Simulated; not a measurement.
**ScPd$_{3}$: frozen-core PAW against all-electron methods**

```
Sc Pd
1.0
     3.88962    0.00000    0.00000
     0.00000    3.88962    0.00000
     0.00000    0.00000    3.96900
Sc Pd
1 3
Direct
  0.00000 0.00000 0.00000
  0.00000 0.50000 0.50000
  0.50000 0.00000 0.50000
  0.50000 0.50000 0.00000
```

Atom numbers follow the list: Sc1, Pd2, Pd3, Pd4.

The geometry is COD entry 1523568, unchecked; take it as a test cell. The listed cell was then made from it by scaling, straining or moving an atom.

Spin polarisation is left out, and whether a magnetic state lies lower isn't shown here.

All numbers are computed: DFT, PBEsol, PAW with the program's default frozen-core files, scalar-relativistic; DFT, PBEsol, all-electron PAW with datasets made for the crystal, scalar-relativistic; DFT, PBEsol, all-electron LAPW, scalar-relativistic.

For PAW: a Γ-centred 8×8×8 k mesh, Fermi–Dirac smearing of 0.05 eV, cutoff 420 eV, no spin polarisation; the PAW files were made with PBE, and the program remakes their frozen cores for this functional. The crystal-made all-electron datasets (AE datasets) take a cutoff of 260 eV at this cell. LAPW targets a basis error of 1 meV/atom. The runs share mesh, smearing and spin set-up. Plane-wave (PAW) pressures include the program's estimate of the Pulay term.

Stress and pressure are positive in compression.

The change that made this cell: equal xx and yy strain of -2 %.

Spin–orbit coupling is left out, which moves gradients at and beside heavy atoms by some per cent and at worst by a factor of two.

In a metal, gradients converge slowly with the k mesh: the values move by tens of per cent from one mesh to another, at times in sign, so only the comparison on one mesh counts.

| quantity | PAW | AE datasets | LAPW |
| --- | --- | --- | --- |
| pressure (GPa) | 3.56 | 3.55 | 3.55 |
| stress xx (GPa) | 4.24 | 4.23 | 4.23 |
| stress zz (GPa) | 2.19 | 2.18 | 2.18 |
| largest principal field gradient Vzz at Pd2 (10²¹ V/m²) | -7.16 | -7.03 | – |
| largest principal field gradient Vzz at Pd4 (10²¹ V/m²) | -7.83 | ? | – |

Q: Fill in "AE datasets" for the row "largest principal field gradient Vzz at Pd4 (10²¹ V/m²)".

A: -7.69.

Timing: 3 timed runs behind this (inputs of 4 atoms) took 14 s to 2.5 min of wall time each, on one thread of Arm Neoverse V1. Launch command: `dft run input.yaml --threads 1 --pin off --max-ram 4096MiB --backend cpu --events-out ev --progress --plain --runs-dir out`. The hosts were shared, and the program was a development build.
